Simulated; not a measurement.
## CuAgO₂: input and output of an SCF run

CuAgO₂ is taken as an experimental structure (space group C2/m, primitive cell doubled), 8 atoms in the cell. Sizeable forces remain on the atoms, so the positions aren't those of the computed minimum. Source: COD entry 1509289, which need not be the ambient phase.

All numbers below come from a development build ahead of 0.2.0, DFT, PBE+U, PAW, plane waves, scalar-relativistic.

Input file:

```yaml
crystal:
  lattice:
    - [1.22427, 1.4044, 5.58578]
    - [1.22427, -1.4044, 5.58578]
    - [6.0756, 0.0, 0.0]
  atoms:
    - { symbol: O, position: [0.3495, 0.3495, 0.7962] }
    - { symbol: O, position: [0.8495, 0.8495, 0.2962] }
    - { symbol: O, position: [0.1505, 0.1505, 0.7038] }
    - { symbol: O, position: [0.6505, 0.6505, 0.2038] }
    - { symbol: Ag, position: [0.0, 0.0, 0.0] }
    - { symbol: Ag, position: [0.5, 0.5, 0.5] }
    - { symbol: Cu, position: [0.25, 0.25, 0.25] }
    - { symbol: Cu, position: [0.75, 0.75, 0.75], spin: 1.0 }
magnetization:
  spin_polarized: true
hamiltonian:
  xc: pbe
  pseudopotentials: { kind: paw }
  hubbard: { sites: [{ species: Cu, l: d, u_eff: 4.0 }] }
basis:
  ecutwfc: 420
kpoints:
  mp_grid: { grid: [6, 6, 3] }
scf:
  occupations: { method: fermi_dirac, width: 0.02 }
  lower_state_search: "off"
output:
  forces: true
  stress: true
```

Program output, abridged:

```
basis.fft_grid_basis auto: the FFT boxes are laid along the combinations [[1, -1, 0], [0, 1, 0], [0, 0, 1]] of the cell's own vectors, 2.809, 5.888 and 6.076 Å long. The dense box has 20×40×45 points. Along the cell's own vectors, as sized, it would have 40×40×45, 2.00 times as many. [...]
O: projections on atomic orbitals take those of the free atom [He] 2s2 2p4, of charge +0.00 (hamiltonian.pseudopotentials.projection_atoms); the dataset's partial waves leave at most 1.9e-8 of an orbital's norm unspanned inside its sphere
Ag: projections on atomic orbitals take those of the free atom [Ar 3d10] 4s2 4p6 4d10 5s1, of charge +0.00 (hamiltonian.pseudopotentials.projection_atoms); the dataset's partial waves leave at most 1.2e-5 of an orbital's norm unspanned inside its sphere
Cu: projections on atomic orbitals take those of the free atom [Ne] 3s2 3p6 3d10 4s1, of charge +0.00 (hamiltonian.pseudopotentials.projection_atoms); the dataset's partial waves leave at most 2.0e-6 of an orbital's norm unspanned inside its sphere
Pseudopotentials: kind: paw
Pseudopotential: O, paw, valence charge 6, recommended cutoff 420 eV (normal), O.paw
Pseudopotential: Ag, paw, valence charge 19, recommended cutoff 420 eV (normal), Ag.paw
Pseudopotential: Cu, paw, valence charge 19, recommended cutoff 420 eV (normal), Cu.paw
Functional definition: PBE
Crystal: 8 atoms, lattice volume = 95.322 Å³
Basis set: ecut = 420 eV, 1871 PW (Γ), FFT grids on a1−a2, a2, a3, exchange–correlation on 40×80×90 points (8 copies of the dense FFT grid, shifted against one another)
Bands: 61, of which v1, the nominal top of the filled ones, is band 50 counted from 1 (49 counted from 0)
Symmetry: 4 space group operations
Space group: C2/m (ITA 12), of the structure as read, at distance tolerance 4.6e-5 Å
Magnetic group: BNS 12.58 (UNI 65), of the structure as read, at distance tolerance 4.6e-5 Å
k-points: 34 of 108
Non-local potential: O, projectors of the file, l = 0: 2, l = 1: 2, l = 2: 1
Non-local potential: Ag, projectors of the file, l = 0: 3, l = 1: 2, l = 2: 2, l = 3: 1
Non-local potential: Cu, projectors of the file, l = 0: 3, l = 1: 2, l = 2: 3, l = 3: 1
Initial density: superposition of atomic densities (chi_scale 0.1, normalization cell, long waves kept (reshape's long-wave potential 0.24 eV rms))
Starting moments: Σ|m| = 1 μB on 1 of 8 sites
Initial wavefunctions: pseudopotential atomic-orbital guess
Functional: x = pbe(κ = 0.804, μ = 0.2195149727645171), c = pbe(β = 0.06672455060314922)
SCF iter   1: F=—  HF=-30692.457096 eV  |F-HF|=—  |Δ(HF+E_count)|=         —  Δρ=7.80e-2 (↑7.80e-2 ↓4.97e-2)  dr2=8.78e0  dr2_m=1.50e0  M=0.001 μB ∫|m|=0.328 μB  β_m=0.30  ethr=3.10e-3  ⟨swp⟩=5.4  Hψ=13411  notcnv=0  defer=6
preconditioner: auto → Resta (q_TF=auto, 2.750 Å⁻¹)  ε∞=7.9  [insulator: Δε(μ)=0.160 eV  Ē_g=11.953 eV  σ=0.020 eV  W_gap=0.96  n_scr=34 (ndim 8)  ℏωp=31.4 eV  f_vac=0.000  D(μ)=0.06/eV (n_scr^D=0)  ε∞_Penn≈7.9]
spin=Collinear: Resta preconditioning applied to the charge; magnetization (m = ρ↑ − ρ↓) channel mixes plain (no charge-response kernel on spin).
SCF iter   2: F=—  HF=-30691.775486 eV  |F-HF|=—  |Δ(HF+E_count)|=   6.82e-1  Δρ=4.28e-2 (↑4.28e-2 ↓3.49e-2)  dr2=2.18e0  dr2_m=8.13e-1  M=0.002 μB ∫|m|=0.281 μB  β_m=0.30  ethr=3.10e-3  ⟨swp⟩=2.1  Hψ=6706  notcnv=0  defer=382
SCF iter   3: F=—  HF=-30691.698144 eV  |F-HF|=—  |Δ(HF+E_count)|=   7.73e-2  Δρ=2.97e-2 (↑2.97e-2 ↓1.95e-2)  dr2=5.54e-1  dr2_m=4.01e-1  M=0.029 μB ∫|m|=0.258 μB  β_m=0.30  ethr=2.18e-3  ⟨swp⟩=2.1  Hψ=5254  notcnv=0  defer=380
SCF iter   4: F=—  HF=-30691.777688 eV  |F-HF|=—  |Δ(HF+E_count)|=   7.95e-2  Δρ=1.95e-2 (↑1.95e-2 ↓1.60e-2)  dr2=2.42e-1  dr2_m=2.15e-1  M=0.037 μB ∫|m|=0.231 μB  β_m=0.30  ethr=5.54e-4  ⟨swp⟩=2.1  Hψ=4604  notcnv=0  defer=350
SCF iter   5: F=—  HF=-30691.785882 eV  |F-HF|=—  |Δ(HF+E_count)|=   8.19e-3  Δρ=1.41e-2 (↑1.18e-2 ↓1.41e-2)  dr2=6.75e-2  dr2_m=1.20e-1  M=0.043 μB ∫|m|=0.203 μB  β_m=0.30  ethr=2.42e-4  ⟨swp⟩=2.1  Hψ=7216  notcnv=0  defer=350
SCF iter   6: F=—  HF=-30691.799146 eV  |F-HF|=—  |Δ(HF+E_count)|=   1.33e-2  Δρ=9.92e-3 (↑8.16e-3 ↓9.92e-3)  dr2=1.02e-2  dr2_m=6.84e-2  M=0.032 μB ∫|m|=0.193 μB  β_m=0.30  ethr=6.75e-5  ⟨swp⟩=2.2  Hψ=5379  notcnv=0  defer=327
SCF iter   7: F=—  HF=-30691.813654 eV  |F-HF|=—  |Δ(HF+E_count)|=   1.45e-2  Δρ=7.78e-3 (↑5.96e-3 ↓7.78e-3)  dr2=7.32e-3  dr2_m=3.90e-2  M=0.030 μB ∫|m|=0.180 μB  β_m=0.30  ethr=1.02e-5  ⟨swp⟩=2.0  Hψ=6437  notcnv=0  defer=328
Mixer restart at iter 7: flushing history
[... 4 iterations left out ...]
SCF iter  12: F=—  HF=-30691.834035 eV  |F-HF|=—  |Δ(HF+E_count)|=   1.24e-3  Δρ=8.10e-4 (↑7.32e-4 ↓8.10e-4)  dr2=1.41e-3  dr2_m=1.10e-4  M=0.002 μB ∫|m|=0.046 μB  β_m=0.80  ethr=2.45e-7  ⟨swp⟩=2.0  Hψ=7358  notcnv=0  defer=326
SCF iter  13: F=—  HF=-30691.834360 eV  |F-HF|=—  |Δ(HF+E_count)|=   3.24e-4  Δρ=1.03e-3 (↑6.83e-4 ↓1.03e-3)  dr2=1.99e-3  dr2_m=4.12e-5  M=0.001 μB ∫|m|=0.028 μB  β_m=0.61  ethr=2.45e-7  ⟨swp⟩=2.0  Hψ=7493  notcnv=0  defer=326
SCF iter  14: F=—  HF=-30691.834177 eV  |F-HF|=—  |Δ(HF+E_count)|=   1.83e-4  Δρ=1.96e-4 (↑1.21e-4 ↓1.96e-4)  dr2=1.25e-4  dr2_m=5.57e-6  M=0.000 μB ∫|m|=0.012 μB  β_m=0.64  ethr=2.45e-7  ⟨swp⟩=2.0  Hψ=7367  notcnv=0  defer=326
SCF iter  15: F=—  HF=-30691.834177 eV  |F-HF|=—  |Δ(HF+E_count)|=   2.03e-7  Δρ=9.44e-5 (↑9.44e-5 ↓7.90e-5)  dr2=2.52e-5  dr2_m=1.00e-6  M=0.000 μB ∫|m|=0.005 μB  β_m=0.78  ethr=1.25e-7  ⟨swp⟩=2.1  Hψ=5534  notcnv=0  defer=326
SCF iter  16: F=—  HF=-30691.834174 eV  |F-HF|=—  |Δ(HF+E_count)|=   3.09e-6  Δρ=1.04e-4 (↑1.04e-4 ↓8.70e-5)  dr2=2.35e-5  dr2_m=1.22e-7  M=0.000 μB ∫|m|=0.002 μB  β_m=0.89  ethr=2.52e-8  ⟨swp⟩=2.1  Hψ=5769  notcnv=0  defer=326
SCF iter  17: F=—  HF=-30691.834171 eV  |F-HF|=—  |Δ(HF+E_count)|=   2.27e-6  Δρ=2.92e-5 (↑1.48e-5 ↓2.92e-5)  dr2=1.37e-6  dr2_m=9.18e-8  M=-0.000 μB ∫|m|=0.001 μB  β_m=0.90  ethr=2.35e-8  ⟨swp⟩=2.2  Hψ=5637  notcnv=0  defer=326
SCF iter  18: F=—  HF=-30691.834172 eV  |F-HF|=—  |Δ(HF+E_count)|=   5.00e-7  Δρ=3.37e-5 (↑2.89e-5 ↓3.37e-5)  dr2=2.68e-6  dr2_m=1.03e-8  M=0.000 μB ∫|m|=0.000 μB  β_m=0.90  ethr=1.37e-9  ⟨swp⟩=2.0  Hψ=7168  notcnv=0  defer=326
iter 19 did not close the SCF: its close was put off for a magnetic moment that had not settled (scf_convergence_deferred on its scf_iter line)
SCF iter  19: F=-30691.834172 eV  HF=-30691.834172 eV  |F-HF|=5.21e-8  |Δ(HF+E_count)|=   3.02e-7  Δρ=6.39e-6 (↑3.33e-6 ↓6.39e-6)  dr2=6.02e-8  dr2_m=6.61e-9  M=0.000 μB ∫|m|=0.000 μB  β_m=0.95  ethr=1.00e-10  ⟨swp⟩=2.3  Hψ=13694  notcnv=0
iter 20 did not close the SCF: its close was put off for a magnetic moment that had not settled (scf_convergence_deferred on its scf_iter line)
SCF iter  20: F=-30691.834172 eV  HF=-30691.834172 eV  |F-HF|=1.72e-8  |Δ(HF+E_count)|=   6.58e-9  Δρ=3.72e-6 (↑3.72e-6 ↓2.10e-6)  dr2=1.78e-8  dr2_m=2.52e-9  M=0.000 μB ∫|m|=0.000 μB  β_m=0.97  ethr=6.02e-11  ⟨swp⟩=1.7  Hψ=11623  notcnv=0
iter 21 did not close the SCF: its close was put off for a magnetic moment that had not settled (scf_convergence_deferred on its scf_iter line)
SCF iter  21: F=-30691.834172 eV  HF=-30691.834172 eV  |F-HF|=9.92e-9  |Δ(HF+E_count)|=   2.56e-9  Δρ=2.81e-6 (↑2.81e-6 ↓1.61e-6)  dr2=1.16e-8  dr2_m=1.19e-9  M=0.000 μB ∫|m|=0.000 μB  β_m=0.97  ethr=1.78e-11  ⟨swp⟩=1.8  Hψ=10478  notcnv=0
iter 22 did not close the SCF: its close was put off for a magnetic moment that had not settled (scf_convergence_deferred on its scf_iter line)
SCF iter  22: F=-30691.834172 eV  HF=-30691.834172 eV  |F-HF|=1.35e-9  |Δ(HF+E_count)|=  1.46e-10  Δρ=1.13e-6 (↑6.44e-7 ↓1.13e-6)  dr2=1.81e-9  dr2_m=2.76e-10  M=0.000 μB ∫|m|=0.000 μB  β_m=0.99  ethr=1.16e-11  ⟨swp⟩=1.0  Hψ=10545  notcnv=0
SCF iter  23: F=-30691.834172 eV  HF=-30691.834172 eV  |F-HF|=2.75e-9  |Δ(HF+E_count)|=  6.44e-10  Δρ=1.08e-6 (↑1.08e-6 ↓9.13e-7)  dr2=2.79e-9  dr2_m=7.68e-11  M=0.000 μB ∫|m|=0.000 μB  ethr=1.81e-12  ⟨swp⟩=1.0  Hψ=10832  notcnv=0
WARN: the starting moments were not kept: the SCF closed with an absolute magnetisation of 3.8e-5 μB, where they sum to 1 μB in size (1 site). That is at most 0.1 of that sum. Measured as dr2_m measures the in/out step, that magnetisation stands 7.9e-10 eV from none, at or under the dr2_threshold of 1.0e-7 eV: it is no larger than a step whose dr2_m would equal this threshold. The system may hold no moment; this SCF shows only that its start led to no more than that. [...]
SCF 1 converged in 23 iterations: F = -30691.834172 eV  dr2 = 2.79e-9
  greatest PAW one-centre occupation: 1.000 electrons in one spin orbital (limit 2), on the Ag atom at site 5 (counted from 0), in its partial waves of l = 0
SCF converged after 23 iterations
Magnetization: 0.0000 μB (50.0000 up, 50.0000 down)
Absolute magnetization: 0.0000 μB (∫|ρ↑−ρ↓|, with the PAW one-centre terms)
Spin contamination: 0.0000 ħ² per cell (⟨S²⟩ above its minimum at these occupations)
Per-site moments (μB) at R_I (Å): [(-2.0674e-6, 0.7698), (-3.4224e-6, 0.7698), (-2.0674e-6, 0.7698), (-3.4224e-6, 0.7698), (-2.9169e-6, 0.9107), (-2.9169e-6, 0.9107), (1.3478e-5, 0.7698), (3.7421e-6, 0.7698)]
Free energy (F): -30691.834172 eV
Harris-Foulkes:  -30691.834172 eV  (|F-HF|=2.75e-9)
Internal energy: -30691.833598 eV  (E = F + TS)
E sigma→0 (E₀):  -30691.833885 eV
Entropy (-TS):   -0.000574 eV (-0.072 meV/atom)
Fermi energy:    11.506266 eV
--- Per-component energies (eV) ---
  E_band       = -1520.997109
  E_kinetic    = 2341.397341
  E_local      = -15776.941264  (includes V_loc(G=0)·N_el)
  E_nonlocal   = 1128.458726
  E_hartree    = 6868.355456
  E_xc         = -838.450944
  E_vxc        = -1070.106891  (∫ρ·V_xc dr)
  E_hubbard    = 2.006441  (on-site DFT+U / exact-exchange correction)
  E_vhub       = -33.155047  (the Hubbard potential's part of the band-sum identity)
  E_paw        = -11750.468514  (= ΣΔE_a)
  E_vpaw       = -1847.371706  (= ΣTr[D̂ρ^β])
  E_aug_tail   = 0.010108  (compensation charges beyond the density's cutoff)
  E_ewald      = -12666.200948
  E_smearing   = -0.000574  (= −TS)
  E_closure    = -0.000000  (closes the sum)
  Σ components = -30691.834172   (vs F -30691.834172, Δ=0.00e0)
--- Forces (eV/Å), atoms counted from 1 ---
  atom   1  O     -0.05595620     0.00000000     0.58355187
  atom   2  O     -0.05596653     0.00000000     0.58353337
  atom   3  O      0.05595620     0.00000000    -0.58355187
  atom   4  O      0.05596653     0.00000000    -0.58353337
  atom   5  Ag    -0.00001127     0.00000000     0.00000074
  atom   6  Ag     0.00001127     0.00000000    -0.00000074
  atom   7  Cu     0.00000000     0.00000000     0.00000000
  atom   8  Cu     0.00000000     0.00000000     0.00000000
  max |Σ_I F_I| component: 1.11e-16 eV/Å
--- Stress (GPa, compression-positive) ---
        2.591310       0.000000       2.416239
        0.000000       6.741566       0.000000
        2.416238       0.000000       3.405249
  P = ⅓ Tr σ = 4.2460 GPa (42.460 kbar)
```

The program warns that the starting moments weren't kept.

The run took 28 s on 2 threads of Arm Neoverse V1, with other jobs on the host, peak memory 0.66 GiB.
